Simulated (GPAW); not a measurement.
Input of a GPAW 26.7.0 run:

Contents of run.py:

```python
from ase import Atoms
from ase.eos import EquationOfState
from ase.io import Trajectory
from ase.units import GPa
from gpaw import GPAW, PW

atoms = Atoms(['Te', 'Cd'],
              cell=[[0.0, 3.205, 3.205],
                    [3.205, 0.0, 3.205],
                    [3.205, 3.205, 0.0]],
              scaled_positions=[[0.75, 0.75, 0.75],
                                [0.0, 0.0, 0.0]],
              pbc=True)

traj = Trajectory('eos.traj', 'w')
volumes, energies = [], []
for x in [0.94, 0.96, 0.98, 1.0, 1.02, 1.04, 1.06]:
    a = atoms.copy()
    a.set_cell(atoms.cell * x**(1 / 3), scale_atoms=True)
    calc = GPAW(mode=PW(600),
                xc='revPBE',
                kpts={'size': (6, 6, 6), 'gamma': True},
                occupations={'name': 'fermi-dirac', 'width': 0.05},
                nbands=18,
                convergence={'density': 1e-05, 'energy': 1e-05},
                maxiter=150,
                txt=f'eos-{x:.2f}.txt')
    a.calc = calc
    energies.append(a.get_potential_energy(force_consistent=True))
    volumes.append(a.get_volume())
    p = -a.get_stress()[:3].mean() / GPa
    calc.write(f'eos-{x:.2f}.gpw')
    traj.write(a)
    print(f'{x:.2f} {volumes[-1]:10.4f} A^3 {energies[-1]:14.6f} eV {p:9.3f} GPa', flush=True)

v0, e0, B = EquationOfState(volumes, energies, eos='birchmurnaghan').fit()
print(f'V0 = {v0:.4f} A^3, E0 = {e0:.6f} eV, B0 = {B / GPa:.2f} GPa')
```

Potentials or basis: the program's PAW data sets (release 1.2.1) made for this functional, pw.

Run with:

```console
$ OMP_NUM_THREADS=1 python run.py
```

Problem. What does it give for the bulk modulus?

Solution. 32 GPa (rough).

Problem. Predict the equilibrium volume.

Solution. 37.13 Å³/atom (rough: see the caveat).

Energy against volume, from the lowest point:
```csv
volume (Å³/atom),energy (meV/atom)
30.947,130.76
31.605,96.74
32.263,68.31
32.922,44.90
33.580,26.00
34.239,11.17
34.897,0.00
```

Caveat: the minimum lies near or beyond the end of the volumes run. The run has no spin-orbit coupling, so splittings on Te are missing.

Cost: the revPBE equation of state behind this (2 atoms in its input) took 3.8 min of wall time on one thread of Intel Xeon at 2.5 GHz (Skylake/Cascade Lake). The host was shared, so the time is rough.
